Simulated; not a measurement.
## AlHO₂: field gradients at two levels of theory

Cell: a COD entry whose atoms were relaxed with PBE, the cell held.

Space group Pnma (No. 62); a = 9.4253, b = 2.8452, c = 4.4007 Å.

```csv
site,Wyckoff,site symmetry,x,y,z
Al,4c,.m.,0.8570,0.7500,0.0506
H,4c,.m.,0.0927,0.7500,0.4124
O9,4c,.m.,0.1965,0.7500,0.7009
O13,4c,.m.,0.0553,0.7500,0.1963
```

One atom of each set is listed.

First run. Level of theory: DFT, PBE, plane waves and PAW, scalar-relativistic, 420 eV cutoff, Γ-centred 3×7×5 k-points, Fermi–Dirac smearing 0.02 eV.

```json
{"site": "Al", "V_zz (10²¹ V/m²)": "0.74", "η": "0.70"}
{"site": "H", "V_zz (10²¹ V/m²)": "2.37", "η": "0.02"}
{"site": "O9", "V_zz (10²¹ V/m²)": "-2.89", "η": "0.53"}
{"site": "O13", "V_zz (10²¹ V/m²)": "7.82", "η": "0.13"}
```

Second run. The same atoms and settings, except that the functional is r2SCAN and the cutoff is 500 eV.

Problem. What does the second run give?

Solution. 

| site | V_zz | η | change of V_zz |
| --- | --- | --- | --- |
| Al | 0.72 | 0.69 | -0.02 |
| H | 2.26 | 0.03 | -0.11 |
| O9 | -2.85 | 0.51 | +0.04 |
| O13 | 8.14 | 0.12 | +0.32 |

The largest change of V_zz is on O13, from 7.82 to 8.14. In per cent, |V_zz| changes by -2 on Al, -4 on H, -1 to +4 on O (all sites that start above 0.5).

For the first run: At this cell the principal stresses reach 5 GPa in size with PBE, which can matter for small gradients.
For the second run: The largest force is 0.4 eV/Å, so the atoms aren't at the calculated equilibrium and relaxing them would move these values. With these PAW files V_zz is typically within 2 to 3 % of all-electron values, but misses above 10 % occur on Al.

Timing: of two timed runs behind this (inputs of 16 atoms), the shorter took 33 s of wall time and the longer 41 s, on one thread of Arm Neoverse V1. Launch command: `dft run input.yaml --threads 1 --pin off --max-ram 2560MiB --backend cpu --events-out ev --progress --plain --runs-dir out`. The hosts were shared, so the times are rough. The program was a development build.
